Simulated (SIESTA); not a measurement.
This SIESTA 5.4.2 run on NiAg4O2 needs a look.

Contents of run.py:

```python
from ase.io import read
from ase.calculators.siesta import Siesta
from ase.units import Ry, GPa

atoms = read("POSCAR")

fdf = {
    'SCFMustConverge': False,
    'DM.InitSpin': ['  1   0.000', '  2   0.000', '  3   0.000', '  4   1.000', '  5   0.000', '  6   0.000', '  7   0.000'],
    'OccupationFunction': 'FD',
    'ElectronicTemperature': '0.05 eV',
    'Slab.DipoleCorrection': 'vacuum',
    'MaxSCFIterations': '60',
    'SCF.Mixer.Method': 'Pulay',
    'SCF.Mixer.Weight': '0.1',
    'SCF.Mixer.History': '10',
    'SCF.DM.Tolerance': '5.0e-05',
    'SCF.H.Tolerance': '1.0e-03 eV',
    'WriteForces': 'true',
    'Charge.Mulliken': 'end',
    'PAO.Basis': ['Ag.1 5', 'n=4 0 2', '  2.721 0.000', 'n=5 0 2', '  7.985 0.000', 'n=4 1 2', '  3.101 0.000', 'n=5 1 1', '  7.985', 'n=4 2 2', '  5.129 0.000', 'Ni.3 5', 'n=3 0 2', '  2.432 0.000', 'n=4 0 2', '  7.095 0.000', 'n=3 1 2', '  2.716 0.000', 'n=4 1 1', '  7.095', 'n=3 2 2', '  4.466 0.000'],
    'Mesh.Cutoff': '800',
}
calc = Siesta(
    label="NiAg4O2",
    command="siesta < PREFIX.fdf > PREFIX.out",
    pseudo_path="pseudos",
    pseudo_qualifier="",
    xc=('GGA', 'PBE'),
    basis_set="DZP",
    mesh_cutoff=800 * Ry,
    energy_shift=0.003 * Ry,
    kpts=[10, 10, 1],
    spin="collinear",
    fdf_arguments=fdf,
)
atoms.calc = calc

print(f"energy = {atoms.get_potential_energy():.6f} eV")
free = atoms.get_potential_energy(force_consistent=True)
print(f"free energy = {free:.6f} eV")
print("forces (eV/A):")
print(atoms.get_forces(apply_constraint=False).round(6))
print("stress (GPa, Voigt order, tension positive):", (atoms.get_stress() / GPa).round(4))
```

POSCAR

```
NiAg4O2
1.0
    2.9193008828      0.0000000000      0.0000000000
   -1.4596504414      2.5281887258      0.0000000000
    0.0000000000      0.0000000000     25.2828606210
Ag O Ni O Ag
2 1 1 1 2
Direct
    0.6666666667      0.3333333333      0.2966436477
    0.0000000000      0.0000000000      0.3865278841
    0.3333333333      0.6666666667      0.4595505095
    0.6666666667      0.3333333333      0.5000000000
    0.0000000000      0.0000000000      0.5404494905
    0.3333333333      0.6666666667      0.6134721159
    0.6666666666      0.3333333333      0.7033563523
```

Potentials or basis: PseudoDojo 0.4 standard (PBE files), DZP (energy shift 0.003 Ry; two zetas on semicore shells).

Run with:

```console
$ python run.py
```

Output:

```text
STOP Stopping Program
*************************************************************
ERROR

FDF module: fdf_physical:  no unit specified for MeshCutoff

     File: fdf.F90
     Line:  2144
*************************************************************
Traceback (most recent call last):
RuntimeError
```

Task: What happened, and what is wrong with the input?

Result: The input was rejected before any iteration. The input holds a flaw that was put in on purpose: mesh cutoff without a unit (Mesh.Cutoff = 800).

Time and hardware: the PBE single point behind this (7 atoms in its input) lasted 1.1 s of wall time on one thread of Arm Neoverse V1. The host was shared with other jobs, which can slow a run.
